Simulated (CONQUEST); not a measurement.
## PbO (Litharge) under changes of volume

One of the cells (19.940 Å³/atom); the others are scaled copies at fixed shape and fractional positions:

```
Pb O
1.0
     3.99000    0.00000    0.00000
     0.00000    3.99000    0.00000
     0.00000    0.00000    5.01000
Pb O
2 2
Direct
  0.00000 0.50000 0.24000
  0.50000 0.00000 0.76000
  0.50000 0.50000 0.00000
  0.00000 0.00000 0.00000
```

```yaml
Program: CONQUEST 1.3
Functional: PBEsol
Potentials_or_basis: PseudoDojo NC PBEsol, DZP, grid of 48 × 48 × 60 points
k_mesh: 7 × 7 × 6
Occupations: fermi-dirac, width 0.05 eV
Spin: no spin polarisation
```

```csv
volume (Å³/atom),energy over the lowest point (meV/atom),pressure (GPa),gap on the mesh (eV),largest force (eV/Å)
18.744,38.92,8.3,1.23,0.972
19.142,20.96,6.1,1.26,0.646
19.541,8.93,3.5,1.30,0.320
19.940,2.58,1.8,1.33,0.042
20.339,0.00,0.3,1.36,0.214
20.738,1.32,-1.4,1.39,0.473
21.136,?,?,?,?
```

What does the run at 21.136 Å³/atom give?

Energy over the lowest point 7.08 meV/atom; pressure -3.0 GPa; gap on the mesh 1.41 eV; largest force 0.690 eV/Å.

Worked out: A Birch-Murnaghan fit of order 3 (a polynomial in V^(-2/3)) to the other rows has its minimum at 20.39 Å³/atom with B0 = V·E''(V) = 71 GPa (rough, since the energies scatter) at fixed shape and positions, which overstates the stiffness. It gives 5.37 meV/atom at 21.136 Å³/atom, against the run's 7.08, and -dE/dV = -2.1 GPa, against -3.0. A straight line through the other rows of the gap, of slope 1.6 eV per unit of ln V, extrapolates to 1.42 eV, against the run's 1.41.

Energies are extrapolated to zero smearing.

Caveats: spin-orbit coupling is left out, which as a rule narrows the gap of such compounds by several tenths of an eV; an odd mesh through Γ misses points on the zone boundary, where band edges often lie; the basis of atomic orbitals isn't converged, which shifts pressures, moduli and gaps.

Time and hardware: 7 timed runs behind this (PBEsol equation of state) took 2.9 to 3.4 min of wall time each (median 3.2 min), on one thread of Intel Xeon at 2.5 GHz (Skylake/Cascade Lake). Launch command: `OMP_NUM_THREADS=1 Conquest`. The hosts were shared, so the times are rough.
